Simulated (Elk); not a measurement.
Core holes on Ti in TiSe2

```yaml
crystal:
  lattice:
    - [3.53600, 0.00000, 0.00000]
    - [-1.76800, 3.06227, 0.00000]
    - [0.00000, 0.00000, 6.00400]
  atoms:
    - { symbol: Ti, position: [0.00000, 0.00000, 0.00000] }
    - { symbol: Se, position: [0.33333, 0.66667, 0.25520] }
    - { symbol: Se, position: [0.66667, 0.33333, 0.74480] }
```

The cell is entry 1548816 of the Crystallography Open Database, unrelaxed.

Level of theory: DFT with PBE, scalar-relativistic, in Elk 11.2.3 (with local patches); a Γ-centred 8×8×5 k mesh, Fermi–Dirac smearing of 0.082 eV, R·Kmax = 7, lmax = 8, sphere radii Ti 2.29, Se 2.29 bohr, no spin polarisation. all-electron APW+lo with Dirac cores.

Elk's basis wasn't converged run by run.

Part or all of an electron is taken from a core state of atom 1 (Ti) and put into the lowest empty bands, so the cell stays neutral. The hole repeats at 3.5 Å and is shared by both spins, which makes its energy higher than that of a spin-polarised hole, most of all for deep s shells.

| hole | ground-state level below the Fermi level (eV) | ΔE per electron (eV) | level below the new Fermi level (eV) | valence charge drawn into the sphere (e) |
| --- | --- | --- | --- | --- |
| 0.50 in 1s | 4863.14 | 4924.45 | 4985.62 | 0.569 |
| 1.00 in 1s | 4863.14 | 4985.13 | ? | 1.151 |

Q: Give the missing entry: row "1.00 in 1s", column "level below the new Fermi level (eV)".

A: 5105.73.

Q: Which two entries should agree by Slater's transition-state argument, and do they?

A: The level at half a hole and the energy of the whole hole: 4985.62 against 4985.13 eV, a difference of 0.48 eV. The whole hole costs 122.0 eV more than the depth of the ground-state level.

Q: Replace the atom by V (the equivalent core). How alike is the screening?

A: The sphere gains 1.129 e over the ground state, against 1.151 e of valence charge with the whole hole.

Timing: 4 timed runs behind this (inputs of 3 atoms) took 29 to 32 s of wall time each, on one thread of Intel Xeon Platinum 8259CL (Skylake/Cascade Lake). Launch command: `OMP_NUM_THREADS=1 elk`. The hosts were shared with other jobs.
